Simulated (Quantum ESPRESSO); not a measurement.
Crystal: SiO2.

```
Si O
1.0
     3.97557    2.29530    2.61654
    -3.97557    2.29530    2.61654
     0.00000   -4.59060    2.61654
Si O
3 6
Cartesian
  -0.8574 -1.4851 3.9248
  -0.8574 1.4851 3.9248
  1.7148 0.0000 3.9248
  -1.3237 2.2953 2.6165
  2.6496 -0.0013 2.6165
  -1.3259 -2.2940 2.6165
  0.7574 1.3118 3.9248
  0.7574 -1.3118 3.9248
  -1.5148 0.0000 3.9248
```

The cell comes from a database or a generator and needn't be the stable form of this composition.

Base run:

| Item | Value |
| --- | --- |
| Program | Quantum ESPRESSO 7.5 |
| Functional | LDA |
| Potentials or basis | GBRV 1.5 LDA |
| Cutoff | 612 eV |
| Density cutoff | 4898 eV |
| k mesh | 5 × 5 × 5 |
| Occupations | fermi-dirac, width 0.05 eV |
| Spin | no spin polarisation |

Its results: band gap on the k mesh 5.56 eV, indirect (least direct gap 5.58 eV); pressure -1.2 GPa; largest force 0.154 eV/Å.

**Question.** The run is repeated on the same cell with these changes: functional from LDA to r2SCAN; potentials or basis from GBRV 1.5 LDA to SG15 PBE 1.2; cutoff from 612 eV to 1197 eV; density cutoff from 4898 eV to 4789 eV. What comes out?

**Answer.** Band gap on the k mesh 6.30 eV, indirect (least direct gap 6.32 eV); pressure 1.3 GPa; largest force 0.229 eV/Å.

Caveats: some levels on the path didn't converge; the potentials were made for another functional, which shifts forces and pressure (some runs).

Wall-clock times with 9 atoms in the input: LDA band structure, 3.4 min; r2SCAN band structure, 26 min. They ran on 2 MPI ranks of Arm Neoverse V1. This isn't a like-for-like benchmark. The hosts were shared, so the times are rough.
